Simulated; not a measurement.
A 12-atom cell of MgF2 (Pa-3) from a materials database was put through the program (plane waves). Cell and atoms come from a relaxation with PBEsol.

The cell given to it:
```xyz
12
Lattice="4.9541 0.0000 0.0000 0.0000 4.9541 0.0000 0.0000 0.0000 4.9541" Properties=species:S:1:pos:R:3 pbc="T T T"
Mg    0.0000    2.4771    2.4771
Mg    2.4771    2.4771    0.0000
Mg    2.4771    0.0000    2.4771
Mg    0.0000    0.0000    0.0000
F     1.6848    0.7923    4.1619
F     0.7923    4.1619    1.6848
F     4.1619    1.6848    0.7923
F     3.2693    3.2693    3.2693
F     1.6848    1.6848    1.6848
F     0.7923    3.2693    4.1619
F     4.1619    0.7923    3.2693
F     3.2693    4.1619    0.7923
```

What the program printed (shortened):
```
Pseudopotential: Mg, paw, valence charge 10, recommended cutoff 420 eV
Pseudopotential: F, paw, valence charge 7, recommended cutoff 420 eV
Crystal: 12 atoms, lattice volume = 121.591 Å³
Basis set: ecut = 420 eV, 2373 PW (Γ)
Bands: 60, of which v1, the nominal top of the filled ones, is band 48 counted from 1 (47 counted from 0)
Symmetry: 24 space group operations
k-points: 36 of 64 (irreducible under 1 space group operation, time reversal used)
preconditioner: auto → Resta (q_TF=auto, 2.623 Å⁻¹)  ε∞=3.0  [insulator: Δε(μ)=6.665 eV  ℏωp=26.9 eV]
SCF 1 converged in 8 iterations: F = -14071.142509 eV  dr2 = 6.17e-12
Free energy (F): -14071.142509 eV
Fermi energy:    3.323357 eV
--- Per-component energies (eV) ---
  E_band       = -1548.351936
  E_kinetic    = 1968.803199
  E_local      = -9870.798147
  E_nonlocal   = 973.234987
  E_hartree    = 3492.198921
  E_xc         = -749.843870
  E_vxc        = -968.293747
  E_paw        = -2676.234666
  E_vpaw       = -635.712531
  E_ewald      = -7209.094378
  E_core_change = 0.574990
--- Phonons (Γ-DFPT): 2 representative perturbations + reference, on 36 of 64 k-points ---
  Γ frequencies (cm⁻¹): 0.00 0.00 0.00 116.82 116.82 116.82 181.25 228.81 228.81 228.81 231.89 253.89 253.89 273.18 273.18 275.00 275.00 275.00 300.90 350.52 350.52 350.52 361.55 361.55 361.55 410.35 410.35 410.35 426.98 426.98 426.98 435.10 435.10 452.35 452.35 452.35
  ε∞ (high-frequency dielectric tensor):
        2.150903     0.000000     0.000000
        0.000000     2.150903     0.000000
        0.000000     0.000000     2.150903
  ε⁰ (static dielectric tensor: ions relaxed, cell fixed):
        9.751084     0.000000     0.000000
        0.000000     9.751084     0.000000
        0.000000     0.000000     9.751084
  ε⁰ − ε∞ (ionic part):
        7.600182     0.000000     0.000000
        0.000000     7.600182     0.000000
        0.000000     0.000000     7.600182
  Born effective charges Z* (e; rows j = field, columns β = displacement):
    site 0:
         2.07042    0.02618   -0.01412
         0.01412    2.07042    0.02618
        -0.02618    0.01412    2.07042
    site 1:
         2.07042    0.02618    0.01412
         0.01412    2.07042   -0.02618
         0.02618   -0.01412    2.07042
    site 2:
         2.07042   -0.02618    0.01412
        -0.01412    2.07042    0.02618
         0.02618    0.01412    2.07042
    site 3:
         2.07042   -0.02618   -0.01412
        -0.01412    2.07042   -0.02618
        -0.02618   -0.01412    2.07042
    site 4:
        -1.03521   -0.07492    0.08060
        -0.08060   -1.03521   -0.07492
         0.07492   -0.08060   -1.03521
    site 5:
        -1.03521   -0.07492   -0.08060
        -0.08060   -1.03521    0.07492
        -0.07492    0.08060   -1.03521
    site 6:
        -1.03521    0.07492   -0.08060
         0.08060   -1.03521   -0.07492
        -0.07492   -0.08060   -1.03521
    site 7:
        -1.03521    0.07492    0.08060
         0.08060   -1.03521    0.07492
         0.07492    0.08060   -1.03521
    site 8:
        -1.03521    0.07492    0.08060
         0.08060   -1.03521    0.07492
         0.07492    0.08060   -1.03521
    site 9:
        -1.03521    0.07492   -0.08060
         0.08060   -1.03521   -0.07492
        -0.07492   -0.08060   -1.03521
    site 10:
        -1.03521   -0.07492   -0.08060
        -0.08060   -1.03521    0.07492
        -0.07492    0.08060   -1.03521
    site 11:
        -1.03521   -0.07492    0.08060
        -0.08060   -1.03521   -0.07492
         0.07492   -0.08060   -1.03521
  optical modes at Γ without the LO–TO term, one row a degenerate level:
      ω (cm⁻¹)  modes    IR ((D/Å)²/amu)
        116.82      3            10.1683
        181.25      1             0.0000
        228.81      3             0.0000
        231.89      1             0.0000
        253.89      2             0.0000
        273.18      2             0.0000
        275.00      3             6.1206
        300.90      1             0.0000
        350.52      3            44.7208
        361.55      3             0.0000
        410.35      3            14.1619
        426.98      3             0.0000
        435.10      2             0.0000
        452.35      3             5.2514
  optical modes at Γ + LO–TO along q̂ = [1.0000, 0.0000, 0.0000]:
      ω (cm⁻¹)  modes    IR ((D/Å)²/amu)
        116.82      2             6.7789
        152.44      1             0.3820
        181.25      1             0.0000
        228.81      3             0.0000
        231.89      1             0.0000
        253.89      2             0.0000
        273.18      2             0.0000
        275.00      2             4.0804
        282.54      1             0.1204
        300.90      1             0.0000
        350.52      2            29.8139
        361.55      3             0.0000
        393.79      1             0.3563
        410.35      2             9.4413
        426.98      3             0.0000
        435.10      2             0.0000
        445.10      1             0.3030
        452.35      2             3.5009
        589.49      1            25.6461
  optical modes at Γ + LO–TO along q̂ = [0.0000, 1.0000, 0.0000]: as above
  optical modes at Γ + LO–TO along q̂ = [0.0000, 0.0000, 1.0000]: as above
```

Question: Which of these blocks stood in the input: relax, gw, phonons, dielectric, magnetization (spin_orbit)?

Answer: phonons. Frequencies at Γ with ε∞ and Born charges come from phonons by dfpt with dielectric on.

Question: Which k mesh was typed?

Answer: 4×4×4, Γ-centred.

Question: How were the bands filled?

Answer: Fixed occupations.

Question: Which functional?

Answer: PBEsol. Close relatives of this functional can't be ruled out from these lines alone.

Question: It ran on 1 × NVIDIA H100 80GB HBM3 with 2 threads of AMD EPYC 7R13 Processor (Zen 3), with other jobs on the host, load about 0.7 per core. About how long did it take, and what peak of host memory did it reach?

Answer: About 64 s, with a peak of 2.1 GiB.

Calculated for a static, non-magnetic cell.

For a response run the program warns that the ground state's bands aren't all converged, so ε∞ carries an extra error.
